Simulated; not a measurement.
NaInSe₂ (space group R-3m) relaxed with several functionals (plane waves to 420 eV, scalar-relativistic PAW, no spin-orbit coupling, symmetry kept). The database cell has 23.79 Å³/atom; its temperature or method isn't stated, so the comparison with it is no error of the functional. No moments.

```json
{"functional": "PBE", "conventional cell": "a = 4.038 Å, b = 4.038 Å, c = 21.179 Å, α = 90.00°, β = 90.00°, γ = 120.00°", "V (Å³/atom)": "24.92", "against the database cell (%)": "4.8", "gap on mesh (eV)": "0.98", "largest moment (μB)": "0.00"}
{"functional": "LDA", "conventional cell": "a = 3.929 Å, b = 3.929 Å, c = 20.490 Å, α = 90.00°, β = 90.00°, γ = 120.00°", "V (Å³/atom)": "22.83", "against the database cell (%)": "-4.0", "gap on mesh (eV)": "1.02", "largest moment (μB)": "0.00"}
{"functional": "PBE+D3(BJ)", "conventional cell": "a = 3.979 Å, b = 3.979 Å, c = 20.649 Å, α = 90.00°, β = 90.00°, γ = 120.00°", "V (Å³/atom)": "23.59", "against the database cell (%)": "-0.8", "gap on mesh (eV)": "1.14", "largest moment (μB)": "0.00"}
```

Wall time of the runs with 4 atoms in the input, where recorded: PBE+D3(BJ) cell relaxation, 86 s; LDA cell relaxation, 87 s; PBE cell relaxation, 97 s. They ran on one thread (processor not recorded). This isn't a like-for-like benchmark. The program was a development build.
